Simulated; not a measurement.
MnO: the effect of functional

MnO:

```
CELL_PARAMETERS angstrom
0.00000 2.19385 2.19385
2.19385 0.00000 2.19385
2.19385 2.19385 0.00000
ATOMIC_POSITIONS crystal
Mn 0.00000 0.00000 0.00000
O 0.50000 0.50000 0.50000
```

The cell is a database's computed one.

The cell isn't the ideal one: volume scaled by 0.96.

Alike in all runs:

| Property | Result |
| --- | --- |
| Program | unnamed code |
| Task | single point |
| Potentials or basis | all-electron LAPW, scalar-relativistic |
| Basis error allowed | 0.001 eV/atom |
| k mesh | 10 × 10 × 10 |
| Occupations | fermi-dirac, width 0.05 eV |
| Spin | collinear spin, ferromagnetic start |
| Starting moments | [4.0, 0.0] μB |

```tsv
functional	cutoff	pressure (GPa)	moment (μB)
LDA	333 eV (chosen from the basis error)	-13.9	4.45
PBEsol	334 eV (chosen from the basis error)	?	?
r2SCAN	334 eV (chosen from the basis error)	7.2	4.99
```

Question: What does the run with functional PBEsol give?

Answer: Pressure -4.1 GPa; moment 4.61 μB.

Caveats: a cell with one magnetic atom can't hold antiferromagnetic order, which such compounds often take.

Runs at the PBE level aren't shown here.

Wall time of the runs with 2 atoms in the input: PBEsol single point, 8.6 s on 2 threads of Arm Neoverse V2; LDA single point, 14 s on 2 threads of Arm Neoverse N1; r2SCAN single point, 32 s on 2 threads of Arm Neoverse N1. Each time covers all that its run computed. The hosts were shared with other jobs. The program was a development build.
